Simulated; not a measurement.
# MnCl2 (R-3m): equation of state

The task here is to estimate one member of a computed series from the others.

The COD entry's cell or inner coordinates are ideal or old and differ from later refinements, so a difference from it is no clean test against experiment.

Method: DFT PBE, scalar-relativistic, plane waves, PAW.

The runs add the D3(BJ) dispersion term to the functional named. Spin polarisation is switched off on purpose; where the compound carries moments, volume, stiffness and gap are then not the real material's.

## The structure to begin with

Symmetry: R-3m, No. 166, trigonal system. The conventional cell has a = 3.308 Å, b = 3.308 Å, c = 17.296 Å, α = 90.00°, β = 90.00°, γ = 120.00°. Around Mn (site symmetry -3m) lie 6 Cl at 2.32 Å. Cl (site symmetry 3m) has 3 Mn at 2.32 Å as nearest neighbours.

As a file:

```xyz
3
Lattice="1.6541 0.9550 5.7654 -1.6541 0.9550 5.7654 0.0000 -1.9099 5.7654" Properties=species:S:1:pos:R:3 pbc="T T T"
Mn    0.0000    0.0000    0.0000
Cl    0.0000    0.0000    4.4422
Cl    0.0000    0.0000   12.8538
```

An earlier run at PBE left this cell at 18.214 Å³/atom and 0.00 GPa (12×12×12 mesh).

Volume factors to run: 0.980, 1.020, 0.960, 1.040.

The first run:

File input.yaml:

```yaml
crystal:
  lattice:
    - [1.6429623714, 0.9485647674, 5.7266577537]
    - [-1.6429623714, 0.9485647674, 5.7266577537]
    - [0.0, -1.8971295348, 5.7266577536]
  atoms:
    - { symbol: Mn, position: [0.0, 0.0, 0.0] }
    - { symbol: Cl, position: [0.256835307, 0.256835307, 0.256835307] }
    - { symbol: Cl, position: [0.743164693, 0.743164693, 0.743164693] }
basis:
  ecutwfc: 420
  ecutrho_ratio: 4
kpoints:
  mp_grid: { grid: [12, 12, 12] }
hamiltonian:
  xc: pbe
  dispersion: d3bj
scf:
  occupations: { method: gaussian, width: 0.05 }
output:
  forces: true
  stress: true
  eigenvalues: true
relax:
  f_tol: 0.01
  max_steps: 40
  cell: { stress_tol: 0.1, fix: [volume] }
```

The run is started by

```
> dft run input.yaml --threads 1 --pin off --max-ram 2560MiB --backend cpu --events-out ev --progress --plain --runs-dir out
```

Steps of the session up to this table: At 0.980 of the relaxed volume; Volume × 1.020; At 0.960 of the relaxed volume; At 1.040 of the relaxed volume.

One table of the session follows, with a row left open; its other results are not shown here.

It belongs to the step «Energy and pressure against volume». 

| volume (Å³/atom) | energy (meV/atom) | pressure (GPa) |
| --- | --- | --- |
| 17.485 | 2.52 | 1.30 |
| 17.849 | 0.54 | 0.58 |
| 18.214 | 0.00 | 0.00 |
| 18.578 | ? | ? |
| 18.942 | 2.05 | -0.75 |

**Question.** Estimate the row for volume (Å³/atom) = 18.578.

Worked estimate for «energy (meV/atom)». A straight line through the neighbours (18.214, 0.00) and (18.942, 2.05) gives 0.00 + (2.05 − 0.00) × (18.578 − 18.214) / (18.942 − 18.214) = 1.02; a parabola fitted to 3 rows on both sides gives 0.50.

As computed: energy (meV/atom): 0.60; pressure (GPa): -0.43. In «energy (meV/atom)» the line misses by +0.42 and the parabola by -0.10.

To keep in mind: Warnings in the runs' records: relaxed geometry near dispersion switch.

Time and hardware: 5 of the runs behind this (inputs of 3 atoms) took 20 to 35 s of wall time each (median 22 s), on one thread of Intel Xeon 6975P-C (Granite Rapids). The hosts were shared, and the program was a development build.
